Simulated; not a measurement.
# How fast does F move in WO$_{3}$?

All numbers below come from an electronic-structure code, DFT PBE, scalar-relativistic, plane waves, PAW. (420 eV cutoff, 3×3×3 k-mesh, Gaussian smearing of 0.02 eV, no spin polarisation)

Host crystal, relaxed:

```cif
data_structure
_symmetry_space_group_name_H-M 'P 1'
_symmetry_Int_Tables_number 1
_cell_length_a 3.8261
_cell_length_b 3.8261
_cell_length_c 3.8261
_cell_angle_alpha 90.000
_cell_angle_beta 90.000
_cell_angle_gamma 90.000
_cell_volume 56.01
loop_
_atom_site_label
_atom_site_type_symbol
_atom_site_fract_x
_atom_site_fract_y
_atom_site_fract_z
_atom_site_occupancy
W1 W 0.00000 0.00000 0.00000 1
O1 O 0.00000 0.00000 0.50000 1
O2 O 0.00000 0.50000 0.00000 1
O3 O 0.50000 0.00000 0.00000 1
```

In a supercell of 16 host sites with charge -1, interstitial F hops to an equivalent place, moving 0.99 Å. Climbing-image nudged elastic band at fixed cell; the order of the saddle wasn't checked, and the small cell leaves errors of about a tenth of an eV.

Spin-orbit coupling is left out, which matters for the bands and energies of heavy elements.

| image | path (Å) | E − E(0) (eV) |
| --- | --- | --- |
| 0 | 0.00 | 0.000 |
| 1 | 0.44 | 0.010 |
| 2 | 0.87 | 0.203 |
| 3 | 1.31 | 0.846 |
| 4 | 1.75 | 0.203 |
| 5 | 2.18 | 0.010 |
| 6 | 2.62 | 0.000 |

What are the barriers forward and back, and what attempt frequency does the shape suggest?

Forward 0.85 eV, back 0.85 eV, the ends being level. For a sinusoidal profile E_b sin²(πx/l), with the F atom alone moving, ν = (1/l)√(E_b/2m) = 1.5×10¹³ s⁻¹, within an order of magnitude of the customary 10¹³ s⁻¹; a true prefactor needs the vibrations at the minimum and at the saddle.

With ν = 10¹³ s⁻¹, give the forward jump rate along this one path, the wait 1/k for that jump, the diffusivity D ≈ l²k and the distance √(Dt) covered in an hour at 300, 600 and 1000 K, taking the host as solid throughout.

k = ν exp(−E_b/k_BT):
```
T (K) k (1/s) wait (s) D (cm²/s)  √(Dt) in 1 h (nm)
  300    0.062        16  6.0×10⁻¹⁸                1.5
  600  7.9×10⁵  1.3×10⁻⁶  7.7×10⁻¹¹               5255
 1000  5.5×10⁸  1.8×10⁻⁹   5.3×10⁻⁸            1.4×10⁵
```

D = l²k holds for six equivalent jumps in three dimensions (z l²k/6) and is a scale otherwise. Long-range transport needs a connected net of such jumps, and traps slow it. D is that of an interstitial already there. An error of 0.1 eV in the barrier changes k by a factor of 48 at 300 K and 3.2 at 1000 K.

Cost: 1 run of about 34 core-minutes, on Intel Xeon Processor @ 2.50GHz (Skylake/Cascade Lake) (shared hosts).